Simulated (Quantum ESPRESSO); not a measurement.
Runs of Quantum ESPRESSO 7.5 on Te2Pd (Merenskyite). The structure is trigonal, space group P-3m1 (No. 164). Conventional cell: a = 4.037 Å, b = 4.037 Å, c = 5.126 Å, α = 90.00°, β = 90.00°, γ = 120.00°. Te (site symmetry 3m) has 3 Pd at 2.66 Å as nearest neighbours. Pd (site symmetry -3m) is surrounded by 6 Te at 2.66 Å. 

| task | level | potentials or basis | form of the LDA correlation | gap on the mesh (eV) | pressure (GPa) | V0 of scaled cells (Å³/atom) | B0 (GPa) | largest force (eV/Å) |
| --- | --- | --- | --- | --- | --- | --- | --- | --- |
| single point | PBEsol | GBRV 1.5 PBEsol | - | none | 3.5 | - | - | 0.90 |
| equation of state | PBEsol | GBRV 1.5 PBEsol | - | - | - | 24.99 | 92 | - |
| equation of state | LDA | GBRV 1.5 LDA | PZ81 | - | - | 24.49 | 99 | - |
| band structure | PBEsol | GBRV 1.5 PBEsol | - | none | 3.5 | - | - | 0.90 |
| band structure | LDA | GBRV 1.5 LDA | PZ81 | none | (b) | - | - | (a) |

Alike in all rows: no spin polarisation; cell as given; k mesh 8 × 8 × 5; cutoff (eV) 612; smearing fermi-dirac 0.05 eV.

Question: Estimate the missing entries.

Answer: (a) 0.76; (b) 1.5.

Caveats: the cell's inner coordinates are idealised or old, which leaves forces on the atoms; the cell was scaled at fixed shape and fractional positions, which overstates the stiffness of a crystal with free parameters, most of all of layers and chains (some runs); spin-orbit coupling is left out, which moves the levels of the heavy elements (some runs).

A k mesh can miss the band edges, and the runs leave out spin-orbit coupling on Pd, Te.

A gap of «none» marks a metal or a gap under the smearing width.

Wall time of the runs with 3 atoms in the input: PBEsol single point, 32 s; LDA band structure, 56 s; PBEsol band structure, 60 s; LDA equation of state, 2.8 min; PBEsol equation of state, 3 min. They ran on 2 MPI ranks of Arm Neoverse V2. Launch command of the longest: `OMP_NUM_THREADS=1 mpirun -n 2 pw.x -nk 2 -in pw.in > pw.out`. This isn't a like-for-like benchmark. The hosts were shared, so the times are rough.
